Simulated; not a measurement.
# MnCl2: what symmetry allows forces and stress to be

```
CELL_PARAMETERS angstrom
1.89149 1.09205 5.45245
-1.89149 1.09205 5.45245
0.00000 -2.18410 5.45245
ATOMIC_POSITIONS crystal
Mn 0.98914 0.98914 0.98914
Cl 0.25072 0.25072 0.25072
Cl 0.76014 0.76014 0.76014
```

Method: DFT PBE+D3(BJ), scalar-relativistic, plane waves, PAW.

Cutoff 420 eV; k points 9×9×9 on the computed 3-atom cell (Γ-centred); Gaussian smearing, width 0.02 eV; collinear spin from starting moments 4.85 0.12 0.12 μB.

This distorted cell has space group R3m, with 6 operations that respect the starting moments. Operations that also reverse all spins aren't counted, and can restrict forces and stress further.

**Question.** Without a calculation: in which directions can each atom feel a force?

**Answer.** A force must be left unchanged by every operation that keeps its atom in place, so it lies in the space that those operations leave fixed. Atoms that the group maps onto each other feel forces of one size.
```tsv
atom	site symmetry	operations at the site	equivalent to atom	allowed force (Cartesian)
Mn1	3m	6	1	along (0.00, 0.00, 1.00)
Cl2	3m	6	2	along (0.00, 0.00, 1.00)
Cl3	3m	6	3	along (0.00, 0.00, 1.00)
```

That leaves 3 independent force components of 9, tied by 1 condition that the forces sum to zero, so 2 remain. A relaxation in this cell that keeps the symmetry moves the atoms in these directions alone.

**Question.** And the stress tensor?

**Answer.** It must be invariant under the point group, which leaves 2 independent components: yz, xz, xy vanish; xx = yy.

**Question.** Do the computed values obey this?

**Answer.** Yes. Forces (eV/Å):
```
Mn1  0.000  0.000  1.271
Cl2  0.000  0.000  0.129
Cl3  0.000  0.000 -1.400
```

Stress (GPa, compression positive, xx yy zz yz xz xy): -2.77 -2.77 -3.10 0.00 0.00 0.00. The program imposes the same operations on density, forces and stress, so this confirms the analysis and is no independent test of the calculation.

 The cell holds one magnetic atom, so it can only be ferromagnetic; an antiferromagnetic order may lie lower.

Cost: 1 run of about 0.65 core-minutes, on Arm Neoverse V2 (shared hosts).